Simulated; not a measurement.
Runs of the program on MoS2. The cell holds a slab with vacuum, 3 atoms: a = 3.184 Å, b = 3.184 Å, c = 17.335 Å, α = 90.00°, β = 90.00°, γ = 120.00°.

```tsv
task	level	potentials or basis	k mesh	cutoff (eV)	smearing	basis error allowed	gap on the mesh (eV)	V0 of scaled cells (Å³/atom)	B0 (GPa)	largest force (eV/Å)
equation of state	PBEsol	all-electron LAPW, scalar-relativistic	10 × 10 × 2	-	fermi-dirac 0.05 eV	0.001 eV/atom	-	49.63	55	-
equation of state	r2SCAN	all-electron LAPW, scalar-relativistic	10 × 10 × 2	-	fermi-dirac 0.05 eV	0.002 eV/atom	-	50.76	53	-
phonons	PBEsol	all-electron LAPW, scalar-relativistic	10 × 10 × 2	258	fermi-dirac 0.05 eV	0.002 eV/atom	1.73	-	-	0.15
band structure	PBEsol	all-electron PAW datasets made for the crystal	10 × 10 × 2	300	fermi-dirac 0.05 eV	-	1.73	-	-	0.15
band structure	r2SCAN	all-electron LAPW, scalar-relativistic	10 × 10 × 2	241	fermi-dirac 0.05 eV	0.002 eV/atom	(a)	-	-	0.02
band structure	PBEsol	all-electron LAPW, non-relativistic	10 × 10 × 2	242	fermi-dirac 0.05 eV	0.002 eV/atom	1.72	-	-	0.01
single point	PBEsol	all-electron LAPW, scalar-relativistic	6 × 6 × 2	241	fermi-dirac 0.03 eV	0.002 eV/atom	1.59	-	-	0.14
equation of state	LDA	all-electron LAPW, scalar-relativistic	10 × 10 × 2	-	fermi-dirac 0.05 eV	0.002 eV/atom	-	48.83	(b)	-
band structure	PBEsol	all-electron LAPW, scalar-relativistic	10 × 10 × 2	241	fermi-dirac 0.05 eV	0.002 eV/atom	1.73	-	-	0.15
single point	PBEsol	all-electron LAPW, scalar-relativistic	10 × 10 × 2	262	fermi-dirac 0.05 eV	0.001 eV/atom	1.73	-	-	0.15
band structure	LDA	all-electron LAPW, scalar-relativistic	10 × 10 × 2	241	fermi-dirac 0.05 eV	0.002 eV/atom	1.73	-	-	0.39
band structure	PBEsol	all-electron LAPW, inner shells corrected to Dirac's equation	10 × 10 × 2	241	fermi-dirac 0.05 eV	0.002 eV/atom	1.73	-	-	0.15
```

Alike in all rows: no spin polarisation; cell as given.

Task: Estimate the missing entries.

Result: (a) 1.82; (b) 57.

Caveats: the cell was scaled at fixed shape and fractional positions, which overstates the stiffness of a crystal with free parameters, most of all of layers and chains (some runs); relativity is left out, which matters for the heavier elements (some runs).

A k mesh can miss the band edges, and the runs leave out spin-orbit coupling on Mo.

Not every run made on this cell is shown here.

Run times: 12 timed runs behind this took 12 s to 6.4 min of wall time each (median 40 s), on 2 threads of various AMD EPYC, Arm Neoverse and Intel Xeon processors. Of these: PBEsol single point (2 runs, 3 atoms), 12 to 16 s each; r2SCAN band structure (3 atoms), 34 s; PBEsol band structure (4 runs, 3 atoms), 35 to 42 s each; PBEsol phonon run, 3 min; LDA equation of state (3 atoms), 5 min; r2SCAN equation of state (3 atoms), 6.4 min. The times give a sense of scale, and aren't a controlled comparison. The hosts were shared, so the times are rough. The program was a development build.
